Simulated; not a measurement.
A calculation with the program of TlI (ASE script, structure from a CIF):

Contents of run.py:

```python
import json

import ase.io
import numpy as np

import dft as az

atoms = ase.io.read("TlI.cif")
atoms.info.pop("occupancy", None)

calculation = (
    az.Crystal.from_ase(atoms)
    .calculation()
    .kpoints(7, 7, 7)
    .functional("revpbe", dispersion="d3bj")
    .pseudopotentials(kind="paw", source="jth")
    .occupations(method="fixed")
    .populations()
    .bader_charges()
    .forces()
    .stress()
    .band_table(publish=True)
)
outcome = calculation.run(threads=2, events_out="events.jsonl")

report = outcome.report
for line in open("events.jsonl"):
    event = json.loads(line)
    if event["event"] == "scf_iter":
        d = event["data"]
        print(f"SCF {d['iter']:3d}  HF = {d['harris_foulkes_ev']:.6f} eV  dr2 = {d['dr2_ev']:.2e} eV")
    elif event["event"] in ("relax_step", "md_step"):
        d = event["data"]
        print(f"{event['event']} {d['step']:3d}  E = {d['lagrangian_ev']:.6f} eV")
np.set_printoptions(precision=5, suppress=True, linewidth=110)
print("converged:", report["converged"], "after", report["n_iterations"], "iterations")
print(f"free energy {report['free_energy_ev']:.6f} eV, Fermi level {report['fermi_energy_ev']:.4f} eV")
for key in ("band_edges_ev", "magnetization_mub", "site_moments_mub", "site_moments_nc_mub", "forces_ev_ang",
                "stress_gpa"):
    if report.get(key) is not None:
        print(key, np.array(report[key]), sep="\n")
```

File TlI.cif:

```cif
data_TlI
_cell_length_a 4.14126332
_cell_length_b 4.14126332
_cell_length_c 4.14126332
_cell_angle_alpha 90.00000000
_cell_angle_beta 90.00000000
_cell_angle_gamma 90.00000000
_space_group_name_H-M_alt 'Pm-3m'
_space_group_name_Hall '-P 4 2 3'
_space_group_IT_number 221
loop_
_space_group_symop_operation_xyz
'x,y,z'
'-x,-y,-z'
'-y,x,z'
'y,-x,-z'
'-x,-y,z'
'x,y,-z'
'y,-x,z'
'-y,x,-z'
'x,-y,-z'
'-x,y,z'
'-y,-x,-z'
'y,x,z'
'-x,y,-z'
'x,-y,z'
'y,x,-z'
'-y,-x,z'
'z,x,y'
'-z,-x,-y'
'z,-y,x'
'-z,y,-x'
'z,-x,-y'
'-z,x,y'
'z,y,-x'
'-z,-y,x'
'-z,x,-y'
'z,-x,y'
'-z,-y,-x'
'z,y,x'
'-z,-x,y'
'z,x,-y'
'-z,y,x'
'z,-y,-x'
'y,z,x'
'-y,-z,-x'
'x,z,-y'
'-x,-z,y'
'-y,z,-x'
'y,-z,x'
'-x,z,y'
'x,-z,-y'
'-y,-z,x'
'y,z,-x'
'-x,-z,-y'
'x,z,y'
'y,-z,-x'
'-y,z,x'
'x,-z,y'
'-x,z,-y'
loop_
_atom_site_label
_atom_site_type_symbol
_atom_site_symmetry_multiplicity
_atom_site_Wyckoff_symbol
_atom_site_fract_x
_atom_site_fract_y
_atom_site_fract_z
_atom_site_occupancy
Tl1 Tl 1 a 0.0000000000 0.0000000000 0.0000000000 1
I1 I 1 b 0.5000000000 0.5000000000 0.5000000000 1
```

Potentials or basis: JTH PAW.

Launch:

```console
$ python run.py
```

The cell isn't the ideal one: volume scaled by 0.96.

Write the same calculation in another form: native input, structure typed inline.

As run:

The input input.yaml:

```yaml
crystal:
  lattice:
    - [4.14126332, 0.0, 0.0]
    - [0.0, 4.14126332, 0.0]
    - [0.0, 0.0, 4.14126332]
  atoms:
    - { symbol: Tl, position: [0.0, 0.0, 0.0] }
    - { symbol: I, position: [0.5, 0.5, 0.5] }
hamiltonian:
  xc: revpbe
  pseudopotentials: { kind: paw, source: jth }
  dispersion: d3bj
kpoints:
  mp_grid: { grid: [7, 7, 7] }
scf:
  occupations: { method: fixed }
output:
  forces: true
  stress: true
  eigenvalues: true
  bader: true
  populations: true
  write_density: true
  write_potential: true
  elf: true
  volumetric_format: npy
```

Potentials or basis: JTH PAW.

Launch:

```bash
$ dft run input.yaml --threads 2 --pin off --max-ram 5120MiB --backend cpu --events-out ev --progress --plain --runs-dir out
```

Both were run:

|  | ASE script, structure from a CIF | native input, structure typed inline |
| --- | --- | --- |
| Pressure | 0.9 GPa | 0.9 GPa |
| Band gap on the k mesh | 1.88 eV, indirect (least direct gap 2.34 eV) | 1.88 eV, indirect (least direct gap 2.34 eV) |
| Bader charges | Tl +0.58; I -0.58 e | Tl +0.58; I -0.58 e |

Keys that steer only the numerical path or the files written may differ.

Caveat: the potentials were made for another functional, which shifts forces and pressure; odd divisions of the mesh miss points on the zone boundary, where band edges often lie, so the gap on the mesh can be too wide; spin-orbit coupling is left out, which as a rule narrows the gap of such compounds by several tenths of an eV.

Cost: of two timed runs behind this (inputs of 2 atoms), the shorter needed 9.4 s of wall time and the longer 9.5 s, on 2 threads of Arm Neoverse V2. The hosts were shared, and the program was a development build.
